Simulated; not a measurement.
Crystal: Al2O3.

```
Al O
1.0
     2.39880    1.38495    4.46271
    -2.39880    1.38495    4.46271
     0.00000   -2.76990    4.46271
Al O
4 6
Direct
  0.69320 0.69320 0.69320
  0.30680 0.30680 0.30680
  0.50000 0.50000 0.50000
  0.00000 0.00000 0.00000
  0.10797 0.39604 0.72036
  0.27964 0.89203 0.60396
  0.60396 0.27964 0.89203
  0.39604 0.72036 0.10797
  0.72036 0.10797 0.39604
  0.89203 0.60396 0.27964
```

Measurements of this composition are mostly on another form, of space group No. 167.

| Quantity | Value |
| --- | --- |
| Program | unnamed code |
| Task | relaxation of cell and atoms |
| Functional | RPBE |
| Dispersion | D3(BJ) |
| Potentials or basis | built-in PAW |
| Cutoff | 420 eV (not typed: the program's choice for these potentials) |
| k mesh | 7 × 7 × 7 |
| Occupations | fermi-dirac, width 0.05 eV |
| Spin | no spin polarisation |

At the start: volume 8.90 Å³/atom.

Q: Where does the relaxation end?

A: It ends after 8 steps and the volume is 8.61 Å³/atom (-3.2 %); space group R-3 (No. 148, to 0.05 Å).

Step by step:
```csv
step,energy change (eV),largest force (eV/Å),volume (Å³)
1,0.0000,0.3280,88.96
2,-0.0596,0.1364,87.64
3,-0.0811,0.1415,86.31
4,-0.0826,0.0900,86.23
5,-0.0833,0.0041,86.23
6,-0.0728,0.0051,86.23
7,-0.0733,0.0064,86.13
8,-0.0729,0.0064,86.13
```

Final structure:
```xyz
10
Lattice="2.3755 1.3715 4.4064 -2.3755 1.3715 4.4064 0.0000 -2.7430 4.4064" Properties=species:S:1:pos:R:3 pbc="T T T"
Al    0.0000    0.0000    9.1779
Al    0.0000    0.0000    4.0413
Al    0.0000    0.0000    6.6096
Al    0.0000    0.0000    0.0000
O    -0.6836   -1.2984    5.4176
O    -1.4662   -0.0572    7.8016
O     0.7826   -1.2412    7.8016
O    -0.7826    1.2412    5.4176
O     1.4662    0.0572    5.4176
O     0.6836    1.2984    7.8016
```

Caveat: the plane-wave basis is chosen anew once the cell has moved, so the energies of steps on either side of that aren't comparable; the pressure holds a Pulay correction of +0.8 GPa for the finite cutoff; the PAW data sets come from PBE, with cores solved anew for the run's functional, which leaves a small shift of forces and pressure.

Time and hardware: a run of the RPBE+D3(BJ) cell relaxation behind this (10 atoms in its input) took 19 s of wall time on 4 threads of Arm Neoverse V2, with a peak memory of 0.48 GiB. The command was `dft run input.yaml --threads 4 --pin off --max-ram 11264MiB --backend cpu --events-out ev --progress --plain --runs-dir out`. The host was shared, so the time is rough. The program was a development build.
